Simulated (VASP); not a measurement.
# SrH3Pd (Pm-3m) in VASP: notebook, part 2 of 2

VASP 6.6.1. Earlier steps stand in the parts before.

## Step 3: Single point, LDA

INCAR

```
ALGO = Normal
EDIFF = 1E-6
ENCUT = 520
ISIF = 2
ISMEAR = -1
LASPH = T
LCHARG = F
LREAL = F
LWAVE = F
NBANDS = 20
NELM = 80
PREC = Accurate
SIGMA = 0.15
```

KPOINTS

```
k-points
0
Gamma
  6 6 6
```

POSCAR

```
SrH3Pd
1.0
    3.8281930000      0.0000000000      0.0000000000
    0.0000000000      3.8281930000      0.0000000000
    0.0000000000      0.0000000000      3.8281930000
Sr H Pd
1 3 1
Direct
    0.5000000000      0.5000000000      0.5000000000
    0.5000000000      0.0000000000      0.0000000000
    0.0000000000      0.5000000000      0.0000000000
    0.0000000000      0.0000000000      0.5000000000
    0.0000000000      0.0000000000      0.0000000000
```

Potentials or basis: VASP PAW LDA potentials, release 64 (Sr_sv, H, Pd).

Run with:

```bash
$ cat potpaw_LDA.64/Sr_sv/POTCAR potpaw_LDA.64/H/POTCAR potpaw_LDA.64/Pd/POTCAR > POTCAR
$ mpirun -np 1 vasp_std > vasp.out
```

OUTCAR:

```text
EDIFF = 1E-6
   ENCUT = 520
   ISIF = 2
   ISMEAR = -1
   LASPH = T
   LREAL = F
   NELM = 80
   PREC = Accurate

 ion  position               nearest neighbor table
   1  0.500  0.500  0.500-   2 2.71   3 2.71   4 2.71   2 2.71   3 2.71   2 2.71   4 2.71   2 2.71
                             3 2.71   4 2.71   3 2.71   4 2.71   5 3.32   5 3.32   5 3.32   5 3.32
   2  0.500  0.000  0.000-   5 1.91   5 1.91   1 2.71   1 2.71   1 2.71   1 2.71
   3  0.000  0.500  0.000-   5 1.91   5 1.91   1 2.71   1 2.71   1 2.71   1 2.71
   4  0.000  0.000  0.500-   5 1.91   5 1.91   1 2.71   1 2.71   1 2.71   1 2.71
   5  0.000  0.000  0.000-   2 1.91   3 1.91   4 1.91   4 1.91   3 1.91   2 1.91   1 3.32   1 3.32
                             1 3.32   1 3.32   1 3.32   1 3.32   1 3.32   1 3.32

  LATTYP: Found a simple cubic cell.
 ALAT       =     3.8281930000

  Lattice vectors:

 A1 = (   3.8281930000,   0.0000000000,   0.0000000000)
 A2 = (   0.0000000000,   3.8281930000,   0.0000000000)
 A3 = (   0.0000000000,   0.0000000000,   3.8281930000)

Analysis of symmetry for initial positions (statically):
=====================================================================
 Subroutine PRICEL returns:
 Original cell was already a primitive cell.

 Routine SETGRP: Setting up the symmetry group for a
 simple cubic supercell.

 Subroutine GETGRP returns: Found 48 space group operations
 (whereof 48 operations were pure point group operations)
 out of a pool of 48 trial point group operations.

The static configuration has the point symmetry O_h .

Analysis of symmetry for dynamics (positions and initial velocities):
=====================================================================
 Subroutine PRICEL returns:
 Original cell was already a primitive cell.

 Routine SETGRP: Setting up the symmetry group for a
 simple cubic supercell.

 Subroutine GETGRP returns: Found 48 space group operations
 (whereof 48 operations were pure point group operations)
[... 123 lines left out ...]
     AMIX_MAG =   1.60;   BMIX_MAG =  1.00
  volume/ion in A,a.u.               =      11.22        75.72
  Fermi-wavevector in a.u.,A,eV,Ry     =   1.216159  2.298207 20.123591  1.479042
  Thomas-Fermi vector in A             =   2.351522
   LORBIT       =      0    0 simple, 1 ext, 2 COOP (PROOUT), +10 PAW based schemes
   GGA     = CA    functional components
   LHFCALC =     F    Hartree Fock is set to
   AEXX    =    0.0000 exact exchange contribution
   IVDW    =     0    specifies the selected vdW correction
   LEPSILON=     F    determine dielectric tensor
   LRPA    =     F    only Hartree local field effects (RPA)
 non-spin polarized calculation
  energy-cutoff  :      520.00
  volume of cell :       56.10
 maximum number of plane-waves:      1532
   NGX = 15   NGY = 15   NGZ = 15

 number of electron      23.0000005 magnetization

 Free energy of the ion-electron system (eV)
  ---------------------------------------------------
  ext. energy  EPLUGINS =         0.00000000
  ---------------------------------------------------
  free energy    TOTEN  =       -22.00009475 eV

  energy without entropy =      -21.92734813  energy(sigma->0) =      -21.96372144

 E-fermi :   5.3370     XC(G=0): -10.7547

 val. band max:        4.1292339852   @ k =   0.3333   0.3333   0.0000
 cond. band min:       5.3651634514   @ k =   0.5000   0.1667   0.1667
 fundamental gap:      1.2359294661
 Fermi energy:         5.3370268308

 k-point     1 :       0.0000    0.0000    0.0000
  band No.  band energies     occupation
      1     -30.2983      2.00000
      2     -12.3281      2.00000
      3     -12.3281      2.00000
      4     -12.3281      2.00000
      5      -3.6661      2.00000
      6      -1.5312      2.00000
[... 449 lines left out ...]
     19      12.1621      0.00000
     20      12.2129      0.00000

------------------------ aborting loop because EDIFF is reached ----------------------------------------

  FORCE on cell =-STRESS in cart. coord.  units (eV):
  Direction    XX          YY          ZZ          XY          YZ          ZX
  --------------------------------------------------------------------------------------
  -------------------------------------------------------------------------------------
  Total       -1.6419217     -1.6419217     -1.6419217      0.0000000      0.0000000     -0.0000000
  in kB      -46.8901416    -46.8901416    -46.8901416      0.0000000      0.0000000     -0.0000000
  external PRESSURE =     -46.8901416 kB  Pullay stress =       0.0000000 kB

 VOLUME and BASIS-vectors are now :
 -----------------------------------------------------------------------------
  energy-cutoff  :      520.00
  volume of cell :       56.10
      direct lattice vectors                 reciprocal lattice vectors
     3.828193000  0.000000000  0.000000000     0.261219850  0.000000000  0.000000000
     0.000000000  3.828193000  0.000000000     0.000000000  0.261219850  0.000000000
     0.000000000  0.000000000  3.828193000     0.000000000  0.000000000  0.261219850

 POSITION                                       TOTAL-FORCE (eV/Angst)
 -----------------------------------------------------------------------------------
      1.91410      1.91410      1.91410         0.000000      0.000000      0.000000
      1.91410      0.00000      0.00000         0.000000      0.000000      0.000000
      0.00000      1.91410      0.00000         0.000000      0.000000      0.000000
      0.00000      0.00000      1.91410         0.000000      0.000000      0.000000
      0.00000      0.00000      0.00000         0.000000      0.000000      0.000000
 -----------------------------------------------------------------------------------
    total drift:                               -0.000000      0.000000      0.000000

  FREE ENERGIE OF THE ION-ELECTRON SYSTEM (eV)
  ---------------------------------------------------
  free  energy   TOTEN  =       -22.0000947503 eV

  energy  without entropy=      -21.9273481303  energy(sigma->0) =      -21.96372144
```

OSZICAR:

```text
N       E                     dE             d eps       ncg     rms          rms(c)
DAV:   1     0.106523648102E+03    0.10652E+03   -0.10840E+04   800   0.104E+03
DAV:   2    -0.174892541944E+02   -0.12401E+03   -0.11871E+03   924   0.239E+02
DAV:   3    -0.229005921962E+02   -0.54113E+01   -0.53679E+01  1288   0.441E+01
DAV:   4    -0.229852127067E+02   -0.84621E-01   -0.84535E-01  1040   0.414E+00
DAV:   5    -0.229874907328E+02   -0.22780E-02   -0.22780E-02  1048   0.454E-01    0.210E+01
DAV:   6    -0.222174360134E+02    0.77005E+00   -0.32912E+00   872   0.123E+01    0.106E+01
DAV:   7    -0.220451284889E+02    0.17231E+00   -0.90010E-01  1000   0.653E+00    0.647E+00
DAV:   8    -0.220020429948E+02    0.43085E-01   -0.12723E-01  1024   0.281E+00    0.168E+00
DAV:   9    -0.220012502288E+02    0.79277E-03   -0.11135E-02   952   0.626E-01    0.406E-01
DAV:  10    -0.220000682149E+02    0.11820E-02   -0.22871E-03   888   0.278E-01    0.135E-01
DAV:  11    -0.220000941704E+02   -0.25956E-04   -0.21721E-04   988   0.890E-02    0.537E-02
DAV:  12    -0.220000947503E+02   -0.57990E-06   -0.57290E-06   976   0.166E-02
   1 F= -.22000095E+02 E0= -.21963721E+02  d E =-.727466E-01
```

Wall time 17 s (1 thread of Intel Xeon 6975P-C (Granite Rapids), shared host); peak memory 0.14 GiB.

What came out:

| Item | Value |
| --- | --- |
| Free energy | -22.0001 eV |
| Pressure | -4.7 GPa |
| Band gap on the k mesh | none (metal or under the smearing width) |

## Step 4: Single point, LDA

INCAR

```
PREC = Accurate ; ENCUT = 520
EDIFF = 1E-7 ; ISMEAR = -1
SIGMA = 0.15 ; LREAL = F
LASPH = T ; NELM = 80
ALGO = Normal ; ISIF = 2
LWAVE = F ; LCHARG = F
GGA = CA ; NBANDS = 20
```

KPOINTS

```
Automatic mesh
0
Gamma
  6 6 6
```

POSCAR is that of step 3.

Potentials or basis: VASP PAW LDA potentials, release 64 (Sr_sv, H, Pd).

Run with:

```bash
$ cat potpaw_LDA.64/Sr_sv/POTCAR potpaw_LDA.64/H/POTCAR potpaw_LDA.64/Pd/POTCAR > POTCAR
$ mpirun -np 1 vasp_std > vasp.out
```

OUTCAR:

```text
PREC = Accurate
   ENCUT = 520
   EDIFF = 1E-7
   ISMEAR = -1
   LREAL = F
   LASPH = T
   NELM = 80
   ISIF = 2
   GGA = CA

 ion  position               nearest neighbor table
   1  0.500  0.500  0.500-   2 2.71   3 2.71   4 2.71   2 2.71   3 2.71   2 2.71   4 2.71   2 2.71
                             3 2.71   4 2.71   3 2.71   4 2.71   5 3.32   5 3.32   5 3.32   5 3.32
   2  0.500  0.000  0.000-   5 1.91   5 1.91   1 2.71   1 2.71   1 2.71   1 2.71
   3  0.000  0.500  0.000-   5 1.91   5 1.91   1 2.71   1 2.71   1 2.71   1 2.71
   4  0.000  0.000  0.500-   5 1.91   5 1.91   1 2.71   1 2.71   1 2.71   1 2.71
   5  0.000  0.000  0.000-   2 1.91   3 1.91   4 1.91   4 1.91   3 1.91   2 1.91   1 3.32   1 3.32
                             1 3.32   1 3.32   1 3.32   1 3.32   1 3.32   1 3.32

  LATTYP: Found a simple cubic cell.
 ALAT       =     3.8281930000

  Lattice vectors:

 A1 = (   3.8281930000,   0.0000000000,   0.0000000000)
 A2 = (   0.0000000000,   3.8281930000,   0.0000000000)
 A3 = (   0.0000000000,   0.0000000000,   3.8281930000)

Analysis of symmetry for initial positions (statically):
[... 176 lines left out ...]
 val. band max:        4.1295769513   @ k =   0.3333   0.3333   0.0000
 cond. band min:       5.3654035019   @ k =   0.5000   0.1667   0.1667
 fundamental gap:      1.2358265506
 Fermi energy:         5.3373172637

 k-point     1 :       0.0000    0.0000    0.0000
  band No.  band energies     occupation
      1     -30.2985      2.00000
      2     -12.3283      2.00000
      3     -12.3283      2.00000
      4     -12.3283      2.00000
      5      -3.6663      2.00000
      6      -1.5311      2.00000
[... 449 lines left out ...]
     19      12.1618      0.00000
     20      12.2127      0.00000

------------------------ aborting loop because EDIFF is reached ----------------------------------------

  FORCE on cell =-STRESS in cart. coord.  units (eV):
  Direction    XX          YY          ZZ          XY          YZ          ZX
  --------------------------------------------------------------------------------------
  -------------------------------------------------------------------------------------
  Total       -1.6539347     -1.6539347     -1.6539347     -0.0000000     -0.0000000     -0.0000000
  in kB      -47.2332113    -47.2332113    -47.2332113     -0.0000000     -0.0000000     -0.0000000
  external PRESSURE =     -47.2332113 kB  Pullay stress =       0.0000000 kB

 VOLUME and BASIS-vectors are now :
 -----------------------------------------------------------------------------
  energy-cutoff  :      520.00
  volume of cell :       56.10
      direct lattice vectors                 reciprocal lattice vectors
     3.828193000  0.000000000  0.000000000     0.261219850  0.000000000  0.000000000
     0.000000000  3.828193000  0.000000000     0.000000000  0.261219850  0.000000000
     0.000000000  0.000000000  3.828193000     0.000000000  0.000000000  0.261219850

 POSITION                                       TOTAL-FORCE (eV/Angst)
 -----------------------------------------------------------------------------------
      1.91410      1.91410      1.91410         0.000000      0.000000      0.000000
      1.91410      0.00000      0.00000         0.000000      0.000000      0.000000
      0.00000      1.91410      0.00000         0.000000      0.000000      0.000000
      0.00000      0.00000      1.91410         0.000000      0.000000      0.000000
      0.00000      0.00000      0.00000         0.000000      0.000000      0.000000
 -----------------------------------------------------------------------------------
    total drift:                               -0.000000      0.000000      0.000000

  FREE ENERGIE OF THE ION-ELECTRON SYSTEM (eV)
  ---------------------------------------------------
  free  energy   TOTEN  =       -22.0000946363 eV

  energy  without entropy=      -21.9273466149  energy(sigma->0) =      -21.96372063
```

OSZICAR:

```text
N       E                     dE             d eps       ncg     rms          rms(c)
DAV:   1     0.106523648102E+03    0.10652E+03   -0.10840E+04   800   0.104E+03
DAV:   2    -0.174892541944E+02   -0.12401E+03   -0.11871E+03   924   0.239E+02
DAV:   3    -0.229005921962E+02   -0.54113E+01   -0.53679E+01  1288   0.441E+01
DAV:   4    -0.229852127067E+02   -0.84621E-01   -0.84535E-01  1040   0.414E+00
DAV:   5    -0.229874907328E+02   -0.22780E-02   -0.22780E-02  1048   0.454E-01    0.210E+01
DAV:   6    -0.222174360134E+02    0.77005E+00   -0.32912E+00   872   0.123E+01    0.106E+01
DAV:   7    -0.220451284889E+02    0.17231E+00   -0.90010E-01  1000   0.653E+00    0.647E+00
DAV:   8    -0.220020429948E+02    0.43085E-01   -0.12723E-01  1024   0.281E+00    0.168E+00
DAV:   9    -0.220012502288E+02    0.79277E-03   -0.11135E-02   952   0.626E-01    0.406E-01
DAV:  10    -0.220000682149E+02    0.11820E-02   -0.22871E-03   888   0.278E-01    0.135E-01
DAV:  11    -0.220000941704E+02   -0.25956E-04   -0.21721E-04   988   0.890E-02    0.537E-02
DAV:  12    -0.220000947505E+02   -0.58004E-06   -0.57304E-06   992   0.166E-02    0.263E-02
DAV:  13    -0.220000946239E+02    0.12658E-06   -0.15154E-06   932   0.102E-02    0.554E-03
DAV:  14    -0.220000946363E+02   -0.12462E-07   -0.46478E-08   528   0.151E-03
   1 F= -.22000095E+02 E0= -.21963721E+02  d E =-.727480E-01
```

stdout:

```text
POSCAR found type information on POSCAR SrH Pd
 POSCAR found :  3 types and       5 ions
 scaLAPACK will be used
 LDA part: xc-table for (Slater(with rela. corr.)+CA(PZ))
 , standard interpolation
 POSCAR, INCAR and KPOINTS ok, starting setup
 FFT: planning ... GRIDC
 FFT: planning ... GRID_SOFT
 FFT: planning ... GRID
 WAVECAR not read
 entering main loop
```

It took 13 s on 1 thread of Intel Xeon 6975P-C (Granite Rapids), shared host; peak memory 0.13 GiB.

Results:

```yaml
Free_energy: -22.0001 eV
Pressure: -4.7 GPa
Band_gap_on_the_k_mesh: none (metal or under the smearing width)
```
